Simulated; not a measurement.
**ScPd3 (database structure): how the settings move a single-point run**

Question: which choices in the input matter for ScPd3 (database structure)?

Computed with an electronic-structure code (reference: DFT PBE, plane waves, PAW, scalar-relativistic, no spin polarisation, unless a step's input says otherwise).

### 1 The system as given

The structure is cubic, space group Pm-3m (No. 221). Conventional cell: a = 3.939 Å, b = 3.939 Å, c = 3.939 Å, α = 90.00°, β = 90.00°, γ = 90.00°. Pd (site symmetry 4/mmm) is surrounded by 8 Pd at 2.79 Å and 4 Sc at 2.79 Å. Sc (site symmetry m-3m) is surrounded by 12 Pd at 2.79 Å.

Coordinates:

```xyz
4
Lattice="3.9389 0.0000 0.0000 0.0000 3.9389 0.0000 0.0000 0.0000 3.9389" Properties=species:S:1:pos:R:3 pbc="T T T"
Pd    0.0000    1.9695    1.9695
Pd    1.9695    0.0000    1.9695
Pd    1.9695    1.9695    0.0000
Sc    0.0000    0.0000    0.0000
```

### 2 Reference

Contents of input.yaml:

```yaml
crystal:
  lattice:
    - [3.93891, 0.0, 0.0]
    - [0.0, 3.93891, 0.0]
    - [0.0, 0.0, 3.93891]
  atoms:
    - { symbol: Pd, position: [0.0, 0.5, 0.5] }
    - { symbol: Pd, position: [0.5, 0.0, 0.5] }
    - { symbol: Pd, position: [0.5, 0.5, 0.0] }
    - { symbol: Sc, position: [0.0, 0.0, 0.0] }
  symmetry: { tolerance: 0.0003 }
kpoints:
  mp_grid: { grid: [5, 5, 5], shift: [0, 0, 0] }
magnetization:
  spin_polarized: false
scf:
  occupations: { method: fermi_dirac }
hamiltonian:
  pseudopotentials: { kind: paw }
  xc: pbe
basis:
  ecutwfc: 420
output:
  forces: true
  stress: true
  eigenvalues: true
```

Run with:

```sh
$ dft run input.yaml --threads 1 --pin off --max-ram 2560MiB --backend cpu --events-out ev --progress --plain --runs-dir out
```

### 3 Changed: pseudopotentials.kind nc

Edit input.yaml of step 2 so:

```diff
@@ -18,3 +18,3 @@
 hamiltonian:
-  pseudopotentials: { kind: paw }
+  pseudopotentials: { kind: nc }
   xc: pbe
```

### 4 Variant: symmetry.detect false, lower_state_search off, dispersion d4, tolerance left out

Edit input.yaml of step 2 so:

```diff
@@ -10,3 +10,3 @@
     - { symbol: Sc, position: [0.0, 0.0, 0.0] }
-  symmetry: { tolerance: 0.0003 }
+  symmetry: { detect: false }
 kpoints:
@@ -17,2 +17,3 @@
   occupations: { method: fermi_dirac }
+  lower_state_search: "off"
 hamiltonian:
@@ -20,2 +21,3 @@
   xc: pbe
+  dispersion: d4
 basis:
```

### 5 Changing settings: mp_grid.shift [0.5, 0.5, 0.5], occupations.width 0.05

Edit input.yaml of step 2 so:

```diff
@@ -12,3 +12,3 @@
 kpoints:
-  mp_grid: { grid: [5, 5, 5], shift: [0, 0, 0] }
+  mp_grid: { grid: [5, 5, 5], shift: [0.5, 0.5, 0.5] }
 magnetization:
@@ -16,3 +16,3 @@
 scf:
-  occupations: { method: fermi_dirac }
+  occupations: { method: fermi_dirac, width: 0.05 }
 hamiltonian:
```

### 6 The same system, input altered

Edit input.yaml of step 2 so:

```diff
@@ -14,5 +14,7 @@
 magnetization:
-  spin_polarized: false
+  spin_polarized: true
+  initial_magnetization: 40
 scf:
   occupations: { method: fermi_dirac }
+  max_iter: 50
 hamiltonian:
```

(Steps that only read results are left out.)

**Question.** What will these runs give? Wanted: for each run, ending; energy change; pressure; gap; force.

As calculated:

| run | ending | energy change | pressure (GPa) | gap (eV) | force (eV/Å) | cycles | time |
| --- | --- | --- | --- | --- | --- | --- | --- |
| reference | converged | 0 | 8.0 | 0.00 | 0.00 | 6 | 2.1 s |
| 1: pseudopotentials.kind nc | converged | not comparable | 2.7 | 0.00 | 0.00 | 11 | 2.4 s |
| 2: symmetry.detect false, lower_state_search off, dispersion d4, tolerance left out | converged | -457.7 meV/atom (offset of the dispersion model) | 3.5 | 0.00 | 0.00 | 6 | 13 s |
| 3: mp_grid.shift [0.5, 0.5, 0.5], occupations.width 0.05 | converged | +23.6 meV/atom (σ→0) | 8.9 | 0.00 | 0.00 | 6 | 1.8 s |
| 4: spin_polarized true, initial_magnetization 40 | converged | 0.0 meV/atom | 8.0 | 0.00 | 0.00 | 16 | 11 s |

Residual by cycle in the longest SCF loop of each run; runs are numbered as in the table. The quantity is the density residual dr2, in eV.

```
cycle  reference   run 1   run 2    run 3    run 4
    1     0.0352     272  0.0352   0.0125      151
    2     0.0107      11  0.0107  0.00211       32
    4     1.5e-5   0.826  1.5e-5   1.2e-5    0.589
    5     3.0e-7  0.0916  3.1e-7   4.1e-7    0.694
    6     1.5e-8  0.0118  1.5e-8   1.1e-8    0.774
    8          -  6.2e-5       -        -  0.00273
    9          -  7.2e-6       -        -   4.9e-4
   11          -  6.0e-9       -        -   2.3e-5
   12          -       -       -        -   2.9e-6
   13          -       -       -        -   1.6e-6
   15          -       -       -        -   5.8e-9
   16          -       -       -        -  8.2e-10
```

Run 1 ran under the cutoff that the potentials recommend, as the log warns, so basis error is mixed into its values, and swamps them where the cutoff is far short. Of the variants the dearest is «symmetry.detect false, lower_state_search off, dispersion d4, tolerance left out» (13 s), the cheapest «mp_grid.shift [0.5, 0.5, 0.5], occupations.width 0.05» (1.8 s), on a shared host.

The reference has limits of its own: its mesh is coarse for a cell with so small a gap or none.

Timing: 5 timed runs behind this (inputs of 4 atoms) needed 1.8 to 13 s of wall time each (median 2.4 s), on one thread of Arm Neoverse V1. The machines were shared, and the program was a development build.
